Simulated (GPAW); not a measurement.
# MnBr2 (P-3m1) in GPAW: reference runs

Aim: a first look at MnBr2 with PBEsol, on the cell as given.

All numbers are computed with GPAW 26.7.0; they aren't measurements. Logs are shortened: lines on timing, memory, paths and dates and some standing lists are left out, and cuts for length are marked. The log counts tension as positive stress, the text compression.

**1. The structure**

Symmetry: P-3m1, No. 164, trigonal system. The conventional cell has a = 3.820 Å, b = 3.820 Å, c = 6.190 Å, α = 90.00°, β = 90.00°, γ = 120.00°. Br (site symmetry 3m) is surrounded by 3 Mn at 2.69 Å. Mn (site symmetry -3m) is surrounded by 6 Br at 2.69 Å.

**2. Single point, PBEsol, collinear spin, ferromagnetic start**

Contents of run.py:

```python
from ase import Atoms
from ase.dft.bandgap import bandgap
from ase.io import write
from ase.units import Bohr, GPa
from gpaw import GPAW, PW, setup_paths
from gpaw.elf import elf_from_dft_calculation

setup_paths.insert(0, '.')

atoms = Atoms(['Br', 'Br', 'Mn'],
              cell=[[3.82, 0.0, 0.0],
                    [-1.91, 3.3082170425, 0.0],
                    [0.0, 0.0, 6.19]],
              scaled_positions=[[0.6666666667, 0.3333333333, 0.75],
                                [0.3333333333, 0.6666666667, 0.25],
                                [0.0, 0.0, 0.0]],
              pbc=True)
atoms.set_initial_magnetic_moments([0.0, 0.0, 4.0])

calc = GPAW(mode=PW(600),
            xc='PBEsol',
            kpts={'size': (8, 8, 5), 'gamma': True},
            occupations={'name': 'fermi-dirac', 'width': 0.05},
            nbands=27,
            convergence={'density': 1e-05, 'energy': 1e-05},
            maxiter=150,
            txt='gpaw.txt')
atoms.calc = calc
energy = atoms.get_potential_energy()
forces = atoms.get_forces()
stress = atoms.get_stress()
calc.write('gs.gpw')
write('result.traj', atoms)
print(f'Energy: {energy:.6f} eV')
print('Forces (eV/A):')
print(forces.round(4))
print('Stress (GPa):', (stress / GPa).round(3))
print('Moments:', calc.get_magnetic_moments().round(3))
print('Fermi level:', round(calc.get_fermi_level(), 4), 'eV')
print(f'Gap: {bandgap(calc)[0]:.4f} eV, direct: {bandgap(calc, direct=True)[0]:.4f} eV')

# fields on the real-space grid
write('density.cube', atoms, data=calc.get_pseudo_density() * Bohr**3)
write('potential.cube', atoms, data=calc.get_electrostatic_potential())
write('spin.cube', atoms, data=(calc.get_pseudo_density(spin=0) - calc.get_pseudo_density(spin=1)) * Bohr**3)
write('elf.cube', atoms, data=elf_from_dft_calculation(calc).data)
```

Potentials or basis: PAW data sets generated in the run's folder for this functional, pw.

Launch:

```console
$ gpaw-setup -f PBEsol Br Mn
$ OMP_NUM_THREADS=1 python run.py
```

gpaw.txt:

```text
__  _  _
 | _ |_)|_||  |
 |__||  | ||/\| - 26.7.0

Input parameters:
  mode=PW(ecut=600.0),
  convergence={'density': 1e-05, 'energy': 1e-05},
  kpts=MonkhorstPack(size=(8, 8, 5), gamma=True),
  maxiter=150,
  nbands=27,
  occupations=Occupations(name='fermi-dirac', width=0.05),
  xc=XC(name='PBEsol')

Diagonalizing LCAO Hamiltonian
Converting LCAO to pw mode

             Br

         Br

       Mn

Atoms  # Å, Bohr magnetons
|   | symbol |         x |        y |        z |    initial magnetic moments |
|---|--------|-----------|----------|----------|-----------------------------|
| 0 |     Br |  1.910000 | 1.102739 | 4.642500 | ( 0.0000,  0.0000,  0.0000) |
| 1 |     Br | -0.000000 | 2.205478 | 1.547500 | ( 0.0000,  0.0000,  0.0000) |
| 2 |     Mn |  0.000000 | 0.000000 | 0.000000 | ( 0.0000,  0.0000,  4.0000) |

Unit cell  # Å
| periodic |         x |        y |        z |  lengths |     angles |
|----------|-----------|----------|----------|----------|------------|
|      yes |  3.820000 | 0.000000 | 0.000000 | 3.820000 |  90.000000 |
|      yes | -1.910000 | 3.308217 | 0.000000 | 3.820000 |  90.000000 |
|      yes |  0.000000 | 0.000000 | 6.190000 | 6.190000 | 120.000000 |

Number of symmetries: 12
Symmetry operations  # r_c * U_cc + t_c -> r_c
|    | kind |            matrix            |
|----|------|------------------------------|
|  0 |  σ   |  1, 1, 0,  0,-1, 0,  0, 0, 1 |
|  1 |  S6  |  1, 1, 0, -1, 0, 0,  0, 0,-1 |
|  2 |  E   |  1, 0, 0,  0, 1, 0,  0, 0, 1 |
|  3 |  C2  |  1, 0, 0, -1,-1, 0,  0, 0,-1 |
|  4 |  C2  |  0, 1, 0,  1, 0, 0,  0, 0,-1 |
|  5 |  C3  |  0, 1, 0, -1,-1, 0,  0, 0, 1 |
|  6 |  S6  |  0,-1, 0,  1, 1, 0,  0, 0,-1 |
|  7 |  σ   |  0,-1, 0, -1, 0, 0,  0, 0, 1 |
|  8 |  σ   | -1, 0, 0,  1, 1, 0,  0, 0, 1 |
|  9 |  i   | -1, 0, 0,  0,-1, 0,  0, 0,-1 |
| 10 |  C3  | -1,-1, 0,  1, 0, 0,  0, 0, 1 |
| 11 |  C2  | -1,-1, 0,  0, 1, 0,  0, 0,-1 |

BZ-sampling:
  Number of BZ points: 320
  Number of IBZ points: 40

  Monkhorst-Pack size: [8, 8, 5]
  Monkhorst-Pack shift: [0.0625, 0.0625, 0.0]

K-points  # in reciprocal-cell coordinates
|     |                                coordinates |     weight |
|-----|--------------------------------------------|------------|
|   0 | (  0.00000000,   0.00000000,   0.00000000) | 0.00312500 |
|   1 | (  0.00000000,   0.00000000,   0.20000000) | 0.00625000 |
|   2 | (  0.00000000,   0.00000000,   0.40000000) | 0.00625000 |
|   3 | (  0.12500000,   0.00000000,  -0.40000000) | 0.01875000 |
|   4 | (  0.12500000,   0.00000000,  -0.20000000) | 0.01875000 |
|   5 | (  0.12500000,   0.00000000,   0.00000000) | 0.01875000 |
|   6 | (  0.12500000,   0.00000000,   0.20000000) | 0.01875000 |
|   7 | (  0.12500000,   0.00000000,   0.40000000) | 0.01875000 |
|   8 | (  0.25000000,  -0.12500000,   0.00000000) | 0.01875000 |
|   9 | (  0.25000000,  -0.12500000,   0.20000000) | 0.03750000 |
| ... |                                            |            |
|  39 | (  0.50000000,   0.50000000,   0.40000000) | 0.01875000 |

Plane wave coefficients: 2641
Cutoff: 600.0 eV

Spin-components: 2 (collinear spins)
Bands:           27
Projectors:      16
Spin-degeneracy: 1
Datatype:        complex128

Parallelization:
  kpt:    1
  domain: 1
  band:   1

Density:
  Valence electrons: 29.0
  Components: 2
  Grid points: [24 24 35]
  Charge: 0.0  # |e|

Potential:
  Grid points: [24 24 35]

species:
  Br:
    name:    Bromine
    Z:       35.0
    valence: 7
    core:    28
    charge:  0.0  # [|e|]
    compensation charges:
      type: gauss
      rc: 0.35  # [Å]
      lmax: 2
    cutoffs:
      filter: 1.98  # [Å]
      core: 2.38  # [Å]
    projectors
    | kind |    occ | energy [eV] | rcut [Å] |
    |------|--------|-------------|----------|
    |   4s |  2.000 |     -20.120 |    1.111 |
    |   4p |  5.000 |      -7.856 |    1.111 |
    |    s |        |       7.091 |    1.111 |
    |    p |        |      19.355 |    1.111 |
    |    d |        |       0.000 |    1.111 |

    Using partial waves for Br as LCAO basis

  Mn:
    name:    Manganese
    Z:       25.0
    valence: 15
    core:    10
    charge:  0.0  # [|e|]
    compensation charges:
      type: gauss
      rc: 0.38  # [Å]
      lmax: 2
    cutoffs:
      filter: 2.14  # [Å]
      core: 0.86  # [Å]
    projectors
    | kind |    occ | energy [eV] | rcut [Å] |
    |------|--------|-------------|----------|
    |   3s |  2.000 |     -85.624 |    1.275 |
    |   4s |  2.000 |      -5.124 |    1.275 |
    |   3p |  6.000 |     -54.486 |    1.281 |
    |   4p |  0.000 |      -1.348 |    1.281 |
    |   3d |  5.000 |      -6.794 |    1.138 |
    |    d |        |      20.417 |    1.138 |

    Using partial waves for Mn as LCAO basis

Reference energy: -173194.025806  # eV

eigensolver:
  PPCG
  Converge bands: occupied
  niter=2

density mixing:
  MSR1-Mixer
  Pratt-step length: 0.05
  Maximum mixing coefficient: 0.75
  Old densities: 10
  SVD Regularization: 0.005
  Good broyden scale: 1.0
  Trust region scale: 1.0
  Backstep threshold: 4.0
  History deletion threshold: 6.0
  Fourier metric: weight=20.0, sigma=0.015

occupation numbers:
  Fermi-Dirac:
    width: 0.0500  # eV

poisson solver:
  ecut: 4800.0  # eV

xc functional:
  name: PBEsol with 2 nearest neighbor stencil

convergence criteria:
- Maximum integral of absolute [dens]ity change: 1e-05 electrons / valence electron
- Maximum [total energy] change in last 3 cyles: 1e-05 eV / valence electron
- Maximum integral of absolute [eigenst]ate change: 4e-08 eV^2 / valence electron
maximum number of iterations: 150

SCF iterations
|iter     | |      energy | eigst |  dens |  magmom |
|---------|-|-------------|-------|-------|---------|
|iter:   1| |  -15.962058 | -0.16 |       |  +4.0019|
|iter:   2| |  -15.944361 | -2.23 | -1.12 |  +4.0518|
|iter:   3| |  -16.056191 | -2.63 | -1.15 |  +4.6739|
|iter:   4| |  -16.029539 | -2.81 | -1.52 |  +4.9190|
|iter:   5| |  -16.029749 | -3.45 | -2.14 |  +4.9828|
|iter:   6| |  -16.029909 | -4.87 | -2.63 |  +4.9985|
|iter:   7| |  -16.029933c| -6.01 | -3.10 |  +5.0030|
|iter:   8| |  -16.029936c| -7.07 | -3.53 |  +5.0001|
|iter:   9| |  -16.029936c| -7.83c| -4.21 |  +5.0000|
|iter:  10| |  -16.029936c| -8.02c| -4.80 |  +5.0000|
|iter:  11| |  -16.029936c| -8.74c| -5.39c|  +5.0000|

Converged in 11 steps
Energy contributions relative to reference atoms: (reference = -173194.025806)

Energy contributions:
  Kinetic:          20.724579
  Coulomb:         -18.167576
  Zero:              0.091969
  External:          0.000000
  Xc:              -18.678908
  Entropy:          -0.000000
  Spinorbit:         0.000000
  ----------------------------
  Free energy:     -16.029936
  Extrapolated:    -16.029936

dipole moment: (-4.198127, -7.271369, -13.605448)  # |e|*Ang

Total magnetic moment: (0.000000, 0.000000, 4.999996)

Local magnetic moments
|        x |        y |        z |
|----------|----------|----------|
| 0.000000 | 0.000000 | 0.096173 |  # Br   0
| 0.000000 | 0.000000 | 0.096173 |  # Br   1
| 0.000000 | 0.000000 | 4.314691 |  # Mn   2

Fermi level: 3.647
Eigenvalues  # (at kpt = [0.000, 0.000, 0.000])
| band index |      eig [eV] | occ [0-1] |      eig [eV] | occ [0-1] |
|------------|---------------|-----------|---------------|-----------|
|          0 |       -77.816 |     1.000 |       -73.026 |     1.000 |
|        ... |               |           |               |           |
|          7 |        -0.676 |     1.000 |         0.612 |     1.000 |
|          8 |        -0.676 |     1.000 |         0.612 |     1.000 |
|          9 |         0.672 |     1.000 |         1.616 |     1.000 |
|         10 |         0.672 |     1.000 |         1.616 |     1.000 |
|         11 |         0.935 |     1.000 |         1.742 |     1.000 |
|         12 |         1.465 |     1.000 |         4.726 |     0.000 |
|         13 |         1.465 |     1.000 |         4.728 |     0.000 |
|         14 |         1.598 |     1.000 |         4.839 |     0.000 |
|         15 |         2.862 |     1.000 |         5.700 |     0.000 |
|         16 |         2.862 |     1.000 |         5.700 |     0.000 |
|         17 |         5.583 |     0.000 |         6.325 |     0.000 |
|         18 |         7.412 |     0.000 |         7.911 |     0.000 |
|         19 |        10.652 |     0.000 |        11.464 |     0.000 |
|         20 |        10.652 |     0.000 |        11.464 |     0.000 |
|         21 |        12.807 |     0.000 |        13.604 |     0.000 |
|        ... |               |           |               |           |
|         26 |        14.776 |     0.000 |        15.380 |     0.000 |

Gap: 1.335 eV
Transition (v -> c):
  (s=0, k=2, n=16, [0.00, 0.00, 0.40]) -> (s=1, k=37, n=12, [0.50, 0.50, 0.00])
Direct/indirect transitions are different
Direct gap: 1.403 eV
Transition at: (s=0->1, k=37, n=16, [0.50, 0.50, 0.00])

Forces  # eV/Ang
|        x |        y |        z |
|----------|----------|----------|
| -0.00000 |  0.00000 |  0.36459 |  # Br   0
|  0.00000 |  0.00000 | -0.36459 |  # Br   1
|  0.00000 | -0.00000 |  0.00000 |  # Mn   2

Stress tensor  # eV/Ang^3
|        x |         y |         z |
|----------|-----------|-----------|
| 0.006827 |  0.000000 |  0.000000 |
| 0.000000 |  0.006827 | -0.000000 |
| 0.000000 | -0.000000 |  0.008161 |

# Writing to gs.gpw (mode='')
```

Run time: 1.7 min. Hardware: 1 thread of Arm Neoverse V2, shared host; peak memory 0.31 GiB.

What came out:

```
Free energy            : -16.0299 eV
Pressure               : -1.2 GPa
Largest force          : 0.365 eV/Å
Band gap on the k mesh : 1.34 eV, indirect (least direct gap 1.40 eV)
Net moment             : 5.00 μB per cell
Site moments           : Br +0.10; Mn +4.31 μB
```

Forces on the atoms (eV/Å):
```
Br   0.000  0.000  0.365
Br   0.000  0.000 -0.365
Mn   0.000  0.000  0.000
```

Stress tensor (GPa, compression positive):
```
-1.09  0.00  0.00
 0.00 -1.09  0.00
 0.00  0.00 -1.31
```

Levels at points of the mesh, in eV from the valence-band top:
Spin up:
| k point | band 13 | band 14 | band 15 | band 16 | band 17 | band 18 | band 19 | band 20 | band 21 | band 22 |
| --- | --- | --- | --- | --- | --- | --- | --- | --- | --- | --- |
| (0.00, 0.00, 0.00) | -1.52 | -1.52 | -1.39 | -0.12 | -0.12 | 2.60 | 4.43 | 7.67 | 7.67 | 9.82 |
| (0.50, 0.50, 0.00) | -2.32 | -2.07 | -1.89 | -0.38 | -0.07 | 4.03 | 5.10 | 6.48 | 7.61 | 8.28 |
Spin down:
```tsv
k point	band 8	band 9	band 10	band 11	band 12	band 13	band 14	band 15	band 16	band 17
(0.00, 0.00, 0.00)	-2.37	-2.37	-1.37	-1.37	-1.24	1.74	1.74	1.85	2.71	2.71
(0.50, 0.50, 0.00)	-3.88	-3.10	-2.59	-2.54	-2.31	1.34	2.23	2.30	2.93	2.94
```

Caveat: an odd mesh through Γ misses points on the zone boundary, where band edges often lie; the cell's inner coordinates are idealised or old, which leaves forces on the atoms; this functional lacks dispersion, which binds the layers, so the pressure and a relaxed spacing across them are unreliable.
